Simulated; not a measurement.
Zone-centre phonons of ZrSe$_{3}$: input and output

Method: DFT LDA, scalar-relativistic, plane waves, PAW.

Launched with:
```bash
dft run input.yaml --threads 2 --pin off --max-ram 6144MiB --backend cpu --events-out ev --progress --plain --runs-dir out
```

Input (bare energies are in eV):
```yaml
crystal:
  lattice:
    - [5.2346911277, 0.0, 0.0274512519]
    - [0.0, 3.6612212667, 0.0]
    - [-1.1424643471, 0.0, 9.1857145342]
  atoms:
    - { symbol: Zr, position: [0.2847525954, 0.25, 0.6647340043] }
    - { symbol: Zr, position: [0.7152474046, 0.75, 0.3352659957] }
    - { symbol: Se, position: [0.7622207559, 0.25, 0.5556587342] }
    - { symbol: Se, position: [0.2377792441, 0.75, 0.4443412658] }
    - { symbol: Se, position: [0.4428777068, 0.25, 0.1683342713] }
    - { symbol: Se, position: [0.5571222932, 0.75, 0.8316657287] }
    - { symbol: Se, position: [0.9100278538, 0.25, 0.1625317356] }
    - { symbol: Se, position: [0.0899721462, 0.75, 0.8374682644] }
basis:
  ecutwfc: 420
kpoints:
  mp_grid: { grid: [8, 10, 4] }
hamiltonian:
  xc: lda
scf:
  occupations: { method: fermi_dirac, width: 0.15 }
output:
  eigenvalues: true
phonons:
  method: dfpt
  eigenvectors: true
```

The end of the output:
```
--- Phonons (Γ-DFPT): 12 representative perturbations + reference, on 108 of 320 k-points (Σ response iterations 39) ---
  k mesh reduced under 2 symmetry operations, with k and −k counted as one. Each operation leaves every solved displacement unchanged or reverses it
  ASR residual: 7.078e-4 → 0.000e0 eV/Å²; symmetrization residual: 1.951e-5 eV/Å²
  ASR residual per site (eV/Å²): 7.08e-4 7.08e-4 1.32e-4 1.32e-4 1.06e-4 1.06e-4 8.95e-5 8.95e-5
  Γ frequencies (cm⁻¹): 0.00 0.00 0.00 45.65 54.11 70.75 83.95 90.14 98.17 99.48 105.81 121.69 125.02 131.89 144.91 176.06 180.63 183.24 196.81 197.55 233.29 241.55 249.19 258.03
  non-analytic LO–TO correction: not included (Born effective charges unavailable; polar crystals: no LO–TO splitting at Γ)
```

The run took 18 min on 2 threads of Intel(R) Xeon(R) Platinum 8259CL CPU @ 2.50GHz (Skylake/Cascade Lake) (shared host), peak memory 4.1 GiB.

In a metal, frequencies and elastic constants depend on the k mesh and the smearing, soft modes and shear constants most. The crystal is built of layers and no dispersion correction was added, so the binding between them is poorly described, and with it their spacing and whatever depends on it. A semilocal functional can close a gap that the real compound has.